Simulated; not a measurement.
The cell is COD entry 1100132, as deposited and not checked against the literature; nothing was relaxed. The listed cell was then made from it by scaling, straining or moving an atom.

TiNi: DFT, PBE, PAW with the program's default frozen-core files, scalar-relativistic. What sets it apart from a plain run of this crystal: volume scaled by 0.98.

```yaml
crystal:
  lattice:
    - [2.994764491, 0.0, 0.0]
    - [0.0, 2.994764491, 0.0]
    - [0.0, 0.0, 2.994764491]
  atoms:
    - { symbol: Ti, position: [0.5, 0.5, 0.5] }
    - { symbol: Ni, position: [0.0, 0.0, 0.0], spin: 1.5 }
magnetization:
  spin_polarized: true
kpoints:
  mp_grid: { grid: [12, 12, 12] }
scf:
  occupations: { method: fermi_dirac, width: 0.05 }
hamiltonian:
  xc: pbe
  pseudopotentials: { kind: paw }
output:
  forces: true
  stress: true
  eigenvalues: true
  efg: { contact_densities: true }
```

Output (standing set-up lines are left out):

```
Crystal: 2 atoms, lattice volume = 26.859 Å³
SCF iter   1: F=—  HF=-8339.740696 eV  |F-HF|=—  |Δ(HF+E_count)|=         —  Δρ=1.22e-1 (↑1.22e-1 ↓8.54e-2)  dr2=1.29e0  dr2_m=2.42e0  M=0.367 μB ∫|m|=0.396 μB  β_m=0.30  ethr=3.10e-3  ⟨swp⟩=3.4  Hψ=12513  notcnv=0
Mixer restart at iter 1: flushing history
preconditioner: auto → none  [metal: Δε(μ)=0.018 eV  Ē_g=5.019 eV  σ=0.050 eV  W_gap=0.09  n_scr=6 (ndim 8)  ℏωp=26.8 eV  f_vac=0.000  D(μ)=1.78/eV (n_scr^D=18)  sad-step TF]
SCF iter   2: F=—  HF=-8339.424413 eV  |F-HF|=—  |Δ(HF+E_count)|=   3.16e-1  Δρ=9.41e-2 (↑7.01e-2 ↓9.41e-2)  dr2=9.46e-1  dr2_m=1.54e0  M=0.296 μB ∫|m|=0.305 μB  β_m=0.65  ethr=3.10e-3  ⟨swp⟩=2.0  Hψ=5491  notcnv=0
SCF iter   3: F=—  HF=-8341.886802 eV  |F-HF|=—  |Δ(HF+E_count)|=    2.46e0  Δρ=1.31e-1 (↑1.31e-1 ↓1.21e-1)  dr2=1.56e1  dr2_m=1.36e-2  M=0.575 μB ∫|m|=0.584 μB  β_m=0.37  ethr=3.10e-3  ⟨swp⟩=3.9  Hψ=8895  notcnv=0  recentre
SCF iter   4: F=—  HF=-8340.022160 eV  |F-HF|=—  |Δ(HF+E_count)|=    1.86e0  Δρ=3.60e-2 (↑2.94e-2 ↓3.60e-2)  dr2=2.16e-1  dr2_m=2.34e-1  M=0.178 μB ∫|m|=0.183 μB  β_m=0.40  ethr=3.10e-3  ⟨swp⟩=3.6  Hψ=8116  notcnv=0
SCF iter   5: F=—  HF=-8340.113678 eV  |F-HF|=—  |Δ(HF+E_count)|=   9.15e-2  Δρ=5.86e-3 (↑1.83e-3 ↓5.86e-3)  dr2=8.61e-3  dr2_m=2.02e-3  M=0.099 μB ∫|m|=0.102 μB  β_m=0.65  ethr=7.19e-4  ⟨swp⟩=2.2  Hψ=5691  notcnv=0
SCF iter   6: F=—  HF=-8340.112061 eV  |F-HF|=—  |Δ(HF+E_count)|=   1.62e-3  Δρ=9.82e-4 (↑7.03e-4 ↓9.82e-4)  dr2=2.09e-4  dr2_m=1.25e-4  M=0.062 μB ∫|m|=0.063 μB  β_m=0.73  ethr=2.87e-5  ⟨swp⟩=2.0  Hψ=5429  notcnv=0
SCF iter   7: F=—  HF=-8340.113039 eV  |F-HF|=—  |Δ(HF+E_count)|=   9.78e-4  Δρ=1.35e-3 (↑1.35e-3 ↓9.94e-4)  dr2=1.06e-3  dr2_m=6.59e-5  M=0.053 μB ∫|m|=0.054 μB  β_m=0.73  ethr=6.98e-7  ⟨swp⟩=2.2  Hψ=4682  notcnv=0
SCF iter   8: F=—  HF=-8340.113294 eV  |F-HF|=—  |Δ(HF+E_count)|=   2.55e-4  Δρ=5.37e-4 (↑4.03e-4 ↓5.37e-4)  dr2=1.18e-5  dr2_m=5.33e-5  M=0.033 μB ∫|m|=0.033 μB  β_m=0.86  ethr=6.98e-7  ⟨swp⟩=2.0  Hψ=5212  notcnv=0
SCF iter   9: F=—  HF=-8340.113305 eV  |F-HF|=—  |Δ(HF+E_count)|=   1.15e-5  Δρ=7.52e-4 (↑2.97e-4 ↓7.52e-4)  dr2=1.25e-4  dr2_m=4.91e-5  M=0.028 μB ∫|m|=0.028 μB  β_m=0.86  ethr=3.95e-8  ⟨swp⟩=2.3  Hψ=5755  notcnv=0
SCF iter  10: F=—  HF=-8340.113327 eV  |F-HF|=—  |Δ(HF+E_count)|=   2.12e-5  Δρ=2.65e-4 (↑1.74e-4 ↓2.65e-4)  dr2=2.42e-5  dr2_m=7.55e-6  M=0.016 μB ∫|m|=0.016 μB  β_m=0.93  ethr=3.95e-8  ⟨swp⟩=2.0  Hψ=5182  notcnv=0
SCF iter  11: F=—  HF=-8340.113337 eV  |F-HF|=—  |Δ(HF+E_count)|=   9.92e-6  Δρ=2.69e-5 (↑2.69e-5 ↓2.42e-5)  dr2=2.12e-8  dr2_m=1.50e-7  M=0.002 μB ∫|m|=0.002 μB  β_m=0.97  ethr=3.95e-8  ⟨swp⟩=2.0  Hψ=5120  notcnv=0
SCF iter  12: F=—  HF=-8340.113337 eV  |F-HF|=—  |Δ(HF+E_count)|=   1.99e-7  Δρ=7.22e-6 (↑5.14e-6 ↓7.22e-6)  dr2=2.38e-8  dr2_m=3.42e-9  M=0.000 μB ∫|m|=0.000 μB  β_m=0.98  ethr=7.05e-11  ⟨swp⟩=2.0  Hψ=6035  notcnv=0
SCF iter  13: F=—  HF=-8340.113337 eV  |F-HF|=—  |Δ(HF+E_count)|=   1.41e-8  Δρ=4.18e-6 (↑4.18e-6 ↓3.28e-6)  dr2=1.15e-8  dr2_m=2.81e-10  M=0.000 μB ∫|m|=0.000 μB  β_m=0.99  ethr=7.05e-11  ⟨swp⟩=2.0  Hψ=5103  notcnv=0
SCF iter  14: F=—  HF=-8340.113337 eV  |F-HF|=—  |Δ(HF+E_count)|=   2.80e-9  Δρ=3.83e-6 (↑3.80e-6 ↓3.83e-6)  dr2=1.38e-8  dr2_m=4.12e-11  M=0.000 μB ∫|m|=0.000 μB  β_m=0.97  ethr=3.83e-11  ⟨swp⟩=1.8  Hψ=9175  notcnv=0
SCF iter  15: F=-8340.113337 eV  HF=-8340.113337 eV  |F-HF|=8.37e-11  |Δ(HF+E_count)|=  6.84e-10  Δρ=3.47e-7 (↑3.47e-7 ↓2.01e-7)  dr2=8.84e-11  dr2_m=1.95e-12  M=0.000 μB ∫|m|=0.000 μB  ethr=3.83e-11  ⟨swp⟩=3.0  Hψ=7448  notcnv=0
SCF 1 converged in 15 iterations: F = -8340.113337 eV  dr2 = 8.84e-11
  greatest PAW one-centre occupation: 1.000 electrons in one spin orbital (limit 2), on the Ni atom at site 1 (counted from 0), in its partial waves of l = 1
WARN: the starting moments were not kept: the SCF closed with an absolute magnetisation of 9.7e-6 μB, where they sum to 1.5 μB in size (1 site). That is at most 0.1 of that sum. Measured as dr2_m measures the in/out step, that magnetisation stands 3.3e-11 eV from none, at or under the dr2_threshold of 1.0e-7 eV: it is no larger than a step whose dr2_m would equal this threshold. The system may hold no moment; this SCF shows only that its start led to no more than that. To try another start: raise the starting moments (crystal.atoms[].spin, magnetization.per_species, magnetization.initial_magnetization, or on a non-collinear deck that types none of these the spinor_matrix: blocks that start its atoms; where the total moment is fixed, keep their sum and leave initial_magnetization as it is; typed ones take the place of any that the run laid by itself, positive ones on a crystal's lanthanoids without a Hubbard term where scf.initial_density.shell_occupations: [] is typed) or, if the notice of its spin-set hold's release reads "site moments contracting" or "site moments show no strong build", lengthen the hold (scf.mixing.spin_hold: { on: { confirm: 4 } }). Each may lead to a state that holds a moment. A second SCF, from the converged charge density, with the starting moments and any scf.initial_density.shell_occupations laid on it anew, would have followed, and was not run: the deck does not ask for one (magnetization.retry_lost_moments is false, the default). To let it run, set magnetization.retry_lost_moments: true and run the deck again, where that key's refused combinations let it; where memory then withholds it, that run's warning says so.
SCF converged after 15 iterations
Magnetization: 0.0000 μB (15.0000 up, 15.0000 down)
Absolute magnetization: 0.0000 μB (∫|ρ↑−ρ↓|, with the PAW one-centre terms)
Spin contamination: 0.0000 ħ² per cell (⟨S²⟩ above its minimum at these occupations)
Per-site moments (μB) at R_I (Å): [(5.951891771702432e-6, 1.0698361276174992), (1.6874500438175023e-6, 1.0698361276174992)]
Free energy (F): -8340.113337 eV
Harris-Foulkes:  -8340.113337 eV  (|F-HF|=8.37e-11)
Internal energy: -8340.086673 eV  (E = F + TS)
E sigma→0 (E₀):  -8340.100005 eV
Entropy (-TS):   -0.026664 eV (-13.332 meV/atom)
Fermi energy:    16.375165 eV
--- Per-component energies (eV) ---
  E_band       = -449.697747
  E_kinetic    = 556.257593
  E_local      = -4585.216617  (includes V_loc(G=0)·N_el)
  E_nonlocal   = 640.820032
  E_hartree    = 1932.607265
  E_xc         = -183.335059
  E_vxc        = -232.711394  (∫ρ·V_xc dr)
  E_paw        = -2675.994965  (= ΣΔE_a)
  E_vpaw       = -694.062075  (= ΣTr[D̂ρ^β])
  E_aug_tail   = 0.000594  (compensation charges beyond the density's cutoff)
  E_ewald      = -4025.225515
  E_smearing   = -0.026664  (= −TS)
  E_closure    = 0.000000  (closes the sum)
  Σ components = -8340.113337   (vs F -8340.113337, Δ=0.00e0)
--- Forces (eV/Å), atoms counted from 1 ---
  atom   1  Ti     0.00000000    -0.00000000    -0.00000000
  atom   2  Ni    -0.00000000     0.00000000    -0.00000000
  max |Σ_I F_I| component: 9.92e-29 eV/Å
--- Stress (GPa, compression-positive) ---
        2.641888       0.000000       0.000000
        0.000000       2.641888       0.000000
        0.000000       0.000000       2.641888
  P = ⅓ Tr σ = 2.6419 GPa (26.419 kbar)
--- PAW observables at the nuclei: V_zz in 10²¹ V/m², potentials from the cell's mean, atoms counted from 1 ---
  atom   1  Ti V_zz =    +0.000000   η = 0.0000   by run symmetry: forbidden
            electrostatic potential = -2533.821309 V   contact ρ = 56790.708883 e/Å³   contact ρ_s (e/Å³): all electrons -0.000001, valence +0.000011
  atom   2  Ni V_zz =    +0.000000   η = 0.0000   by run symmetry: forbidden
            electrostatic potential = -3574.048288 V   contact ρ = 130418.334457 e/Å³   contact ρ_s (e/Å³): all electrons -0.000003, valence +0.000001
--- Band table (eV; the first three rows and the last of 168) ---
  k-point 0 ↑: bands = ["-87.1727", "-47.5579", "-47.5579", "-47.5579", "-40.7746", "-16.8871", "-16.8871", "-16.8871", "8.5337", "12.4871", "12.4871", "14.3848", "14.3848", "14.3848", "16.8181", "16.8181", "18.9478", "18.9478", "18.9478", "24.9801"]
  k-point 1 ↑: bands = ["-87.1726", "-47.5589", "-47.5578", "-47.5578", "-40.7724", "-16.9071", "-16.8857", "-16.8857", "8.6693", "12.5419", "12.5424", "14.3753", "14.3753", "14.4037", "16.7613", "16.8402", "18.7677", "18.7677", "18.9253", "24.3145"]
  k-point 2 ↑: bands = ["-87.1725", "-47.5617", "-47.5576", "-47.5576", "-40.7665", "-16.9612", "-16.8817", "-16.8817", "9.0666", "12.6877", "12.7008", "14.3507", "14.3507", "14.4563", "16.5962", "16.8758", "18.3331", "18.3331", "18.8627", "22.9215"]
  k-point 83 ↓: bands = ["-87.1704", "-47.5690", "-47.5690", "-47.5690", "-40.6873", "-17.1048", "-17.1048", "-17.1048", "13.5491", "13.5491", "13.5491", "14.2126", "14.2126", "14.2126", "15.1134", "15.1134", "19.4854", "19.4854", "22.4726", "24.3072"]
```

Timing: the run behind this (2 atoms in its input) took 7.4 s (wall time) on one thread (processor not recorded). The program was a development build.
